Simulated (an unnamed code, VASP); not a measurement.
InGaP2: VASP beside the unnamed code

```
In Ga P
1.0
     2.02737    1.17050    6.63434
    -2.02737    1.17050    6.63434
     0.00000   -2.34101    6.63434
In Ga P
1 1 2
Direct
  0.50025 0.50025 0.50025
  0.00022 0.00022 0.00022
  0.11958 0.11958 0.11958
  0.62996 0.62996 0.62996
```

The cell comes from a database or a generator and needn't be the stable form of this composition.

Alike in both runs: task single point; functional LDA; k mesh 6 × 6 × 6; occupations gaussian, width 0.1 eV; no spin polarisation.

```csv
,VASP,unnamed code
version,VASP 6.6.1,unnamed code
potentials or method,"VASP PAW LDA potentials, release 64 (In_d, Ga_d, P)","scalar-relativistic, plane waves, PAW"
plane-wave cutoff (eV),520,420
valence electrons in the cell,36,36
```

|  | VASP | unnamed code | unnamed code less VASP |
| --- | --- | --- | --- |
| gap on the k mesh at the Fermi level (eV) | 0.38 | 0.36 | -0.020 |
| least direct gap on the mesh (eV) | 0.38 | 0.36 | -0.020 |
| pressure (GPa) | -4.4 | -4.4 | -0.02 |
| largest component of the traceless stress (GPa) | 0.11 | 0.11 | 0.000 |
| rms of the force components (eV/Å) | 0.024 | 0.023 | -0.0009 |

Atom by atom the forces differ by 0.001 eV/Å (rms over components).

Caveats: spin-orbit coupling is left out, which moves the levels of the heavy elements. A k mesh can miss the band edges. A hybrid or GW would open this gap; LDA tends to underestimate it.

How long it took:

|  | VASP | unnamed code |
| --- | --- | --- |
| wall time | not given | 2.9 s |
| run on | 1 core | 2 threads |
| processor | AMD EPYC 7R43 (Zen 3) | Arm Neoverse V2 |
| launch command | `mpirun -np 1 vasp_std > vasp.out` | `dft run input.yaml --threads 2 --pin off --max-ram 6144MiB --backend cpu --events-out ev --progress --plain --runs-dir out` |

Each run was timed once on a host shared with other jobs, which can slow it. A time includes anything else that the run computed. The unnamed code was a development build. These times show the scale of the cost.
